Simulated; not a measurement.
Electric field gradients in BiTe3

All numbers below come from an electronic-structure code, DFT PBEsol, scalar-relativistic, plane waves, PAW. Plane waves to 420 eV; Γ-centred k mesh 12×12×12; Fermi-Dirac smearing of 0.15 eV. No spin polarisation.

The cell, relaxed at this level:
```
Bi Te
1.0
     2.09043    1.20691    8.33336
    -2.09043    1.20691    8.33336
     0.00000   -2.41382    8.33336
Bi Te
1 3
Direct
  0.39269 0.39269 0.39269
  0.22351 0.22351 0.22351
  0.97691 0.97691 0.97691
  0.80539 0.80539 0.80539
```

In a metal these results depend on the k mesh and the smearing. Spin–orbit coupling is left out, which matters for gradients at heavy nuclei.

**Question.** Give V_zz (10²¹ V/m²) and the asymmetry η at each distinct site.

**Answer.**
```
       atom V_zz     η
Bi (atom 1)   9.00  0.00
Te (atom 2)  23.62  0.00
Te (atom 3)  15.96  0.00
Te (atom 4)  13.33  0.00
```

Whether BiTe3 exists in this form wasn't checked.

Cost: 1 run of about 1.2 core-minutes, on Intel Xeon Platinum 8488C (Sapphire Rapids) (shared hosts).